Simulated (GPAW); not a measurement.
Ti:

```
Ti
1.0
    -1.64100    1.64100    1.64100
     1.64100   -1.64100    1.64100
     1.64100    1.64100   -1.64100
Ti
1
Direct
  0.00000 0.00000 0.00000
```

This isn't the form of Ti at room conditions, which is hcp.

- Program: GPAW 26.7.0
- Task: relaxation of cell and atoms
- Functional: PBEsol
- Dispersion: D4
- Potentials or basis: PAW data sets generated in the run's folder for this functional
- Cutoff: 600 eV
- Basis: pw
- k mesh: 11 × 11 × 11
- Occupations: fermi-dirac, width 0.05 eV
- Spin: no spin polarisation

At the start: pressure -8.2 GPa; volume 17.68 Å³/atom.

Where does the relaxation end?

Over 4 steps the energy falls by 31.6 meV/atom and the volume is 16.30 Å³/atom (-7.8 %); space group Im-3m (No. 229, to 0.05 Å).

Step by step:
```
step  energy change (eV)  largest force (eV/Å)  pressure (GPa)  volume (Å³)
   1              0.0000                0.0000           -8.23        17.68
   2             -0.0244                0.0000           -4.58        17.00
   3             -0.0314                0.0000            0.33        16.26
   4             -0.0316                0.0000           -0.01        16.30
```

Final structure:
```
Ti
1.0
    -1.59736    1.59736    1.59736
     1.59736   -1.59736    1.59736
     1.59736    1.59736   -1.59736
Ti
1
Cartesian
  0.0000 0.0000 0.0000
```

Caveat: the real-space grid changes only in steps as the cell moves; pairwise dispersion overbinds metals, which lowers pressure and volume.

Cost: the PBEsol+D4 cell relaxation behind this took 35 s of wall time on one thread of Arm Neoverse V1. The host was shared with other jobs.
